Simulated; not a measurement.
# BiClO (P1): convergence with wavefunction cutoff

Aim: find how far wavefunction cutoff must go before the results for BiClO settle, at r2SCAN. This setting moves, with any that are tied to it; all else stays.

All numbers are computed with an electronic-structure code; they aren't measurements. Logs are shortened: lines on timing, memory, paths and dates and some standing lists are left out, and cuts for length are marked.

## (1) The cell of the first run

The typed cell holds 6 atoms: a = 3.886 Å, b = 3.886 Å, c = 7.349 Å, α = 90.00°, β = 90.00°, γ = 90.00°.

The cell isn't the ideal one: atoms moved at random, drawn with an rms of 0.05 Å.

## (2) With wavefunction cutoff 200 eV

input.yaml reads:

```yaml
crystal:
  lattice:
    - [3.88551, 0.0, 0.0]
    - [0.0, 3.88551, 0.0]
    - [0.0, 0.0, 7.3489]
  atoms:
    - { symbol: Bi, position: [0.012271, 0.479168, 0.672224] }
    - { symbol: Bi, position: [0.4946, -0.009951, 0.329718] }
    - { symbol: Cl, position: [0.504534, -0.001636, 0.85324] }
    - { symbol: Cl, position: [-0.008013, 0.494486, 0.151477] }
    - { symbol: O, position: [0.488288, 0.50309, 0.501228] }
    - { symbol: O, position: [-0.00611, -0.028342, 0.498888] }
hamiltonian:
  xc: r2scan
  pseudopotentials: { kind: paw }
kpoints:
  mp_grid: { grid: [5, 5, 3] }
scf:
  occupations: { method: cold, width: 0.05 }
output:
  forces: true
  stress: true
  eigenvalues: true
basis:
  ecutwfc: "200 eV"
```

Potentials or basis: built-in PAW.

The run is started by

```console
> dft run input.yaml --threads 2 --pin off --max-ram 5632MiB --backend cpu --events-out ev --progress --plain --runs-dir out
```

Output:

```text
Warning: basis.ecutwfc = 200 eV is below the records' recommended 500 eV, and the density's cutoff is lower with it unless basis.ecutrho_ratio is high enough to keep the records' density cutoff: compare with a run at a higher cutoff
Warning: RAYON_NUM_THREADS=2 ignored (pool sized by the plan → 2); use --threads N
Engine: dft, aarch64-unknown-linux-gnu
Pseudopotentials: kind: paw
Pseudopotential: Bi, paw, valence charge 15, recommended cutoff 500 eV (meta_gga), Bi.paw
Pseudopotential: Cl, paw, valence charge 7, recommended cutoff 500 eV (meta_gga), Cl.paw
Pseudopotential: O, paw, valence charge 6, recommended cutoff 500 eV (meta_gga), O.paw
Functional definition: r2SCAN
  parameter k0 = 0.174
  parameter k1 = 0.065
  parameter a1 = 4.9479
  exchange = r2scan_x(k0 = k0, k1 = k1, a1 = a1)
  correlation = r2scan_c
Crystal: 6 atoms, lattice volume = 110.948 Å³
Basis set: ecut = 200 eV, 741 PW (Γ), exchange–correlation on 72×72×144 points (64 copies of the dense FFT grid, shifted against one another)
Bands: 34, of which v1, the nominal top of the filled ones, is band 28 counted from 1 (27 counted from 0)
Symmetry: 1 space group operations
Space group: P1 (ITA 1), of the structure as read, at distance tolerance 4.8e-5 Å
k-points: 38 of 75 (time reversal used)
Non-local potential: Bi, projectors of the file, l = 0: 2, l = 1: 2, l = 2: 2, l = 3: 2
Non-local potential: Cl, projectors of the file, l = 0: 2, l = 1: 2, l = 2: 2
Non-local potential: O, projectors of the file, l = 0: 2, l = 1: 2, l = 2: 1
PAW form: soft (Blöchl's): semilocal exchange-correlation on the pseudo side does not see the compensation charge
PAW frozen core: Bi, regenerated for the run's functional (the file was generated under x = pbe(κ = 0.804, μ = 0.2195149727645171), c = pbe(β = 0.06672455060314922))
PAW frozen core: Cl, regenerated for the run's functional (the file was generated under x = pbe(κ = 0.804, μ = 0.2195149727645171), c = pbe(β = 0.06672455060314922))
PAW frozen core: O, regenerated for the run's functional (the file was generated under x = pbe(κ = 0.804, μ = 0.2195149727645171), c = pbe(β = 0.06672455060314922))
PAW one-centre angular grid: Bi, 590 points (default); XC on 160 Gauss nodes
PAW one-centre angular grid: Cl, 302 points (default); XC on 160 Gauss nodes
PAW one-centre angular grid: O, 302 points (default); XC on 160 Gauss nodes
Initial density: superposition of atomic densities (neutral atoms: chi_scale 0, normalization atom), corrected by the library's trained network
Initial wavefunctions: pseudopotential atomic-orbital guess
Functional: x = r2scan, c = r2scan; τ floored in thin density (d = 2e-4 eV/Å³)
SCF iter   1: F=—  HF=-28100.042522 eV  |F-HF|=—  |Δ(HF+E_count)|=         —  Δρ=9.34e-2  dr2=4.27e0  dr2_τ=5.93e-1  ethr=1.77e-3  ⟨swp⟩=6.5  Hψ=5365  notcnv=0
preconditioner: auto → Resta (q_TF=auto, 2.434 Å⁻¹)  ε∞=3.2  [insulator: Δε(μ)=2.904 eV  Ē_g=17.784 eV  σ=0.050 eV  W_gap=1.00  n_scr=28 (ndim 8)  ℏωp=26.4 eV  f_vac=0.008  D(μ)=0.00/eV (n_scr^D=0)  ε∞_Penn≈3.2]
SCF iter   2: F=—  HF=-28099.282044 eV  |F-HF|=—  |Δ(HF+E_count)|=   7.60e-1  S|Δr|=    0.00e0  Δρ=3.41e-2  dr2=7.57e-1  dr2_τ=1.58e-1  ethr=1.77e-3  ⟨swp⟩=2.8  Hψ=2877  notcnv=0  defer=64
SCF iter   3: F=—  HF=-28099.233686 eV  |F-HF|=—  |Δ(HF+E_count)|=   4.84e-2  S|Δr|=    0.00e0  Δρ=1.74e-2  dr2=8.92e-2  dr2_τ=3.07e-2  ethr=1.35e-3  ⟨swp⟩=2.1  Hψ=1954  notcnv=0  defer=29
automatic band count: iteration 3 solves 33 bands in place of 34: the levels show a gap, and the empty bands left out lie too high to hold charge; the band table lists the bands solved (type scf.n_extra_bands for more)
SCF iter   4: F=—  HF=-28099.242660 eV  |F-HF|=—  |Δ(HF+E_count)|=   8.97e-3  S|Δr|=    0.00e0  Δρ=2.60e-3  dr2=2.91e-3  dr2_τ=6.81e-4  ethr=1.59e-4  ⟨swp⟩=2.0  Hψ=2637  notcnv=0  defer=38
SCF iter   5: F=—  HF=-28099.243900 eV  |F-HF|=—  |Δ(HF+E_count)|=   1.24e-3  S|Δr|=    0.00e0  Δρ=3.86e-4  dr2=1.71e-4  dr2_τ=9.40e-6  ethr=5.20e-6  ⟨swp⟩=2.2  Hψ=1946  notcnv=0
automatic band count: iteration 5 solves 32 bands in place of 33: the levels show a gap, and the empty bands left out lie too high to hold charge; the band table lists the bands solved (type scf.n_extra_bands for more)
SCF iter   6: F=—  HF=-28099.243916 eV  |F-HF|=—  |Δ(HF+E_count)|=   1.60e-5  S|Δr|=    0.00e0  Δρ=1.11e-4  dr2=1.19e-5  dr2_τ=1.65e-6  ethr=3.05e-7  ⟨swp⟩=2.0  Hψ=1900  notcnv=0
SCF iter   7: F=—  HF=-28099.243917 eV  |F-HF|=—  |Δ(HF+E_count)|=   1.31e-6  S|Δr|=    0.00e0  Δρ=6.08e-5  dr2=3.99e-6  dr2_τ=5.30e-7  ethr=2.13e-8  ⟨swp⟩=2.0  Hψ=1900  notcnv=0
SCF iter   8: F=—  HF=-28099.243917 eV  |F-HF|=—  |Δ(HF+E_count)|=   5.25e-7  S|Δr|=    0.00e0  Δρ=1.56e-5  dr2=2.59e-7  dr2_τ=2.97e-8  ethr=7.13e-9  ⟨swp⟩=2.0  Hψ=1900  notcnv=0
SCF iter   9: F=-28099.243917 eV  HF=-28099.243917 eV  |F-HF|=5.31e-10  |Δ(HF+E_count)|=   4.24e-8  S|Δr|=    0.00e0  Δρ=3.22e-6  dr2=1.41e-8  dr2_τ=8.27e-10  ethr=1.79e-10  ⟨swp⟩=4.1  Hψ=4081  notcnv=0
SCF 1 converged in 9 iterations: F = -28099.243917 eV  dr2 = 1.41e-8
SCF converged after 9 iterations
Stability not checked: this state was not tested for a lower state beside it, because cold or Methfessel-Paxton smearing, or corrected tetrahedra, fill the levels in a way that the test cannot read (fill_not_monotonic; see scf.lower_state_search)
Free energy (F): -28099.243917 eV
Harris-Foulkes:  -28099.243917 eV  (|F-HF|=5.31e-10)
Internal energy: -28099.243917 eV  (E = F + TS)
E sigma→0 (E₀):  -28099.243917 eV
Fermi energy:    9.440885 eV
Step filling:    the computed levels leave a gap of 3.2682 eV = 65.4 smearing widths at the electron count; against every level under it full and every level over it empty, smearing changes F+E_penalty+E_count by +0.00e0 meV and its σ→0 estimate by +0.00e0 meV
--- Per-component energies (eV) ---
  E_band       = -243.106314
  E_kinetic    = 1369.513478
  E_local      = -4673.765714  (includes V_loc(G=0)·N_el)
  E_nonlocal   = 1171.637470
  E_hartree    = 1640.853624
  E_xc         = -663.059019
  E_vxc        = -829.444932  (∫ρ·V_xc dr)
  E_paw        = -22990.801740  (= ΣΔE_a)
  E_vpaw       = -613.632148  (= ΣTr[D̂ρ^β])
  E_aug_tail   = 0.023967  (compensation charges beyond the density's cutoff)
  E_vtau       = 50.855738  (kinetic-family band-sum trace: ∫τ·v_τ [+ j·A + Jᵃ·Aᵃ] dr)
  E_ewald      = -3955.060381
  E_core_change = 1.414399  (= ΣΔE_core)
  E_smearing   = -0.000000  (= −TS)
  E_closure    = -0.000000  (closes the sum)
  Σ components = -28099.243917   (vs F -28099.243917, Δ=0.00e0)
--- Forces (eV/Å), atoms counted from 1 ---
  atom   1  Bi    -0.71971718    -0.03012163    -0.81993769
  atom   2  Bi     0.01906766     0.21157746     0.80410282
  atom   3  Cl    -0.13293354    -0.14823396    -0.01676394
  atom   4  Cl     0.03494215    -0.00323258    -0.09167693
  atom   5  O      0.77603636    -0.88032393    -0.10919090
  atom   6  O      0.02258280     0.85037389     0.23331273
  max |Σ_I F_I| component: 1.54e-4 eV/Å
--- Stress (GPa, compression-positive) ---
        1.968460       0.144030      -1.712224
        0.144030       0.799230      -0.897030
       -1.712224      -0.897030      -1.716110
  P = ⅓ Tr σ = 0.3505 GPa (3.505 kbar)
--- Band table (eV; the first three rows and the last of 38) ---
  k-point 0: bands = ["-15.5169", "-15.3957", "-15.3823", "-15.3654", "-15.3462", "-15.2637", "-15.1822", "-15.1767", "-15.1469", "-14.9881", "-12.6241", "-10.4091", "-6.7360", "-6.3768", "-1.8614", "0.4791", "3.0152", "3.0715", "5.6232", "5.7398", "6.0890", "6.1125", "6.1704", "6.2218", "6.6004", "6.7477", "6.7974", "6.9371", "11.3792", "12.1469", "13.9036", "14.0057"]
  k-point 1: bands = ["-15.3701", "-15.2765", "-15.2225", "-15.1906", "-15.1536", "-15.1420", "-14.9973", "-14.8993", "-14.8695", "-14.8352", "-12.6178", "-10.4048", "-6.8648", "-6.2393", "-1.7470", "0.3068", "3.1172", "3.1603", "5.4682", "5.7330", "5.7651", "6.1031", "6.4957", "6.5376", "6.7605", "6.7740", "7.1352", "7.2899", "11.0396", "11.6941", "13.9578", "14.0526"]
  k-point 2: bands = ["-15.5654", "-15.2973", "-15.2705", "-15.2430", "-15.2094", "-15.2035", "-15.1672", "-15.0821", "-15.0599", "-15.0316", "-12.3520", "-10.5652", "-6.6085", "-6.2860", "-2.0390", "-0.0860", "3.1991", "3.3260", "4.7956", "5.4232", "5.6894", "6.0574", "6.1824", "6.2614", "6.5560", "7.0321", "7.2292", "7.2586", "12.3686", "12.8583", "13.3575", "13.8074"]
  k-point 37: bands = ["-15.4438", "-15.3025", "-15.2306", "-15.1500", "-15.0718", "-15.0495", "-15.0212", "-14.9845", "-14.9395", "-14.8607", "-11.5881", "-10.9869", "-6.2875", "-6.1166", "-2.1519", "-1.5498", "3.0923", "3.6033", "4.4373", "4.6706", "5.3642", "5.9320", "6.3828", "6.5236", "6.7339", "6.8073", "7.1245", "7.3055", "12.1878", "13.1542", "13.9593", "14.2608"]
```

It took 6 s on 2 threads of Arm Neoverse V1, shared host; peak memory 0.34 GiB.

What came out:

| Property | Result |
| --- | --- |
| Free energy | -28099.2439 eV |
| Pressure | 0.4 GPa |
| Largest force | 1.179 eV/Å |
| Band gap on the k mesh | 3.27 eV, indirect (least direct gap 3.75 eV) |

## (3) With wavefunction cutoff 250 eV

Changes to input.yaml since step 2:

```diff
@@ -24,2 +24,2 @@
 basis:
-  ecutwfc: "200 eV"
+  ecutwfc: "250 eV"
```

Potentials or basis: built-in PAW.

The run is started by

```console
> dft run input.yaml --threads 2 --pin off --max-ram 5632MiB --backend cpu --events-out ev --progress --plain --runs-dir out
```

It took 8.4 s on 2 threads of Arm Neoverse V1, shared host; peak memory 0.4 GiB.

Results:

```
Free energy            : -28123.8232 eV
Pressure               : 0.3 GPa
Largest force          : 0.874 eV/Å
Band gap on the k mesh : 3.12 eV, indirect (least direct gap 3.63 eV)
```

## (4) With wavefunction cutoff 300 eV

Changes to input.yaml since step 3:

```diff
@@ -24,2 +24,2 @@
 basis:
-  ecutwfc: "250 eV"
+  ecutwfc: "300 eV"
```

The run is started by

```console
> dft run input.yaml --threads 2 --pin off --max-ram 5632MiB --backend cpu --events-out ev --progress --plain --runs-dir out
```

Run time: 10 s. Hardware: 2 threads of Arm Neoverse V1, shared host; peak memory 0.42 GiB.

Results:

- Free energy: -28128.5047 eV
- Pressure: 1.6 GPa
- Largest force: 0.746 eV/Å
- Band gap on the k mesh: 3.10 eV, indirect (least direct gap 3.61 eV)

## (5) With wavefunction cutoff 350 eV

Changes to input.yaml since step 4:

```diff
@@ -24,2 +24,2 @@
 basis:
-  ecutwfc: "300 eV"
+  ecutwfc: "350 eV"
```

The run is started by

```console
> dft run input.yaml --threads 2 --pin off --max-ram 5632MiB --backend cpu --events-out ev --progress --plain --runs-dir out
```

Run time: 11 s. Hardware: 2 threads of Arm Neoverse V1, shared host; peak memory 0.43 GiB.

What came out:

| Property | Result |
| --- | --- |
| Free energy | -28129.3461 eV |
| Pressure | 1.7 GPa |
| Largest force | 0.766 eV/Å |
| Band gap on the k mesh | 3.11 eV, indirect (least direct gap 3.62 eV) |

## (6) With wavefunction cutoff 400 eV

Changes to input.yaml since step 5:

```diff
@@ -24,2 +24,2 @@
 basis:
-  ecutwfc: "350 eV"
+  ecutwfc: "400 eV"
```

Potentials or basis: built-in PAW.

The run is started by

```console
> dft run input.yaml --threads 2 --pin off --max-ram 5632MiB --backend cpu --events-out ev --progress --plain --runs-dir out
```

Wall time 14 s (2 threads of Arm Neoverse V1, shared host); peak memory 0.49 GiB.

It converged, with:

```
Free energy            : -28129.4889 eV
Pressure               : 1.7 GPa
Largest force          : 0.779 eV/Å
Band gap on the k mesh : 3.11 eV, indirect (least direct gap 3.62 eV)
```

## (7) With wavefunction cutoff 450 eV

Changes to input.yaml since step 6:

```diff
@@ -24,2 +24,2 @@
 basis:
-  ecutwfc: "400 eV"
+  ecutwfc: "450 eV"
```

The run is started by

```console
> dft run input.yaml --threads 2 --pin off --max-ram 5632MiB --backend cpu --events-out ev --progress --plain --runs-dir out
```

Wall time 18 s (2 threads of Arm Neoverse V1, shared host); peak memory 0.51 GiB.

Results (log left out):

```
Free energy            : -28129.5123 eV
Pressure               : 1.6 GPa
Largest force          : 0.779 eV/Å
Band gap on the k mesh : 3.11 eV, indirect (least direct gap 3.62 eV)
```

## (8) With wavefunction cutoff 500 eV

Changes to input.yaml since step 7:

```diff
@@ -24,2 +24,2 @@
 basis:
-  ecutwfc: "450 eV"
+  ecutwfc: "500 eV"
```

The run is started by

```console
> dft run input.yaml --threads 2 --pin off --max-ram 5632MiB --backend cpu --events-out ev --progress --plain --runs-dir out
```

Wall time 19 s (2 threads of Arm Neoverse V1, shared host); peak memory 0.56 GiB.

The run converged. Its results:

| Item | Value |
| --- | --- |
| Free energy | -28129.5185 eV |
| Pressure | 1.6 GPa |
| Largest force | 0.779 eV/Å |
| Band gap on the k mesh | 3.11 eV, indirect (least direct gap 3.62 eV) |

## (9) With wavefunction cutoff 600 eV

Changes to input.yaml since step 8:

```diff
@@ -24,2 +24,2 @@
 basis:
-  ecutwfc: "500 eV"
+  ecutwfc: "600 eV"
```

Potentials or basis: built-in PAW.

The run is started by

```console
> dft run input.yaml --threads 2 --pin off --max-ram 5632MiB --backend cpu --events-out ev --progress --plain --runs-dir out
```

It took 23 s on 2 threads of Arm Neoverse V1, shared host; peak memory 0.65 GiB.

Results (log left out):

- Free energy: -28129.5269 eV
- Pressure: 1.6 GPa
- Largest force: 0.780 eV/Å
- Band gap on the k mesh: 3.11 eV, indirect (least direct gap 3.62 eV)

## (10) With wavefunction cutoff 800 eV

Changes to input.yaml since step 9:

```diff
@@ -24,2 +24,2 @@
 basis:
-  ecutwfc: "600 eV"
+  ecutwfc: "800 eV"
```

The run is started by

```console
> dft run input.yaml --threads 2 --pin off --max-ram 5632MiB --backend cpu --events-out ev --progress --plain --runs-dir out
```

Run time: 30 s. Hardware: 2 threads of Arm Neoverse V1, shared host; peak memory 0.85 GiB.

Results (log left out):

```yaml
Free_energy: -28129.5311 eV
Pressure: 1.6 GPa
Largest_force: 0.779 eV/Å
Band_gap_on_the_k_mesh: 3.11 eV, indirect (least direct gap 3.62 eV)
```

## (11) Summary

| wavefunction cutoff | energy less the tightest run, at zero smearing (meV/atom) | pressure (GPa) | largest force (eV/Å) | gap on the mesh (eV) | SCF cycles | CPU time (s) | peak memory (GiB) |
| --- | --- | --- | --- | --- | --- | --- | --- |
| 200 eV | 5047.86 | 0.35 | 1.179 | 3.268 | 9 | 12 | 0.34 |
| 250 eV | 951.31 | 0.32 | 0.874 | 3.117 | 8 | 16 | 0.4 |
| 300 eV | 171.06 | 1.62 | 0.746 | 3.105 | 9 | 20 | 0.42 |
| 350 eV | 30.82 | 1.66 | 0.766 | 3.109 | 8 | 22 | 0.43 |
| 400 eV | 7.03 | 1.66 | 0.779 | 3.111 | 8 | 28 | 0.49 |
| 450 eV | 3.13 | 1.65 | 0.779 | 3.111 | 8 | 36 | 0.51 |
| 500 eV | 2.11 | 1.64 | 0.779 | 3.111 | 8 | 38 | 0.56 |
| 600 eV | 0.70 | 1.62 | 0.780 | 3.111 | 8 | 46 | 0.65 |
| 800 eV | 0.00 | 1.62 | 0.779 | 3.111 | 8 | 60 | 0.85 |

Against the tightest run, the energy stays within 1 meV/atom from 600 eV on; the pressure stays within 0.1 GPa from 300 eV on; the largest force stays within 0.005 eV/Å from 400 eV on; the gap on the mesh stays within 0.01 eV from 250 eV on. The tightest run that finished is the yardstick and may itself not be fully converged.

Caveats: odd divisions of the mesh miss points on the zone boundary, where band edges often lie, so the gap on the mesh can be too wide; spin-orbit coupling is left out, which as a rule narrows the gap of such compounds by several tenths of an eV; the PAW data sets come from PBE, with cores solved anew for the run's functional, which leaves a small shift of forces and pressure.
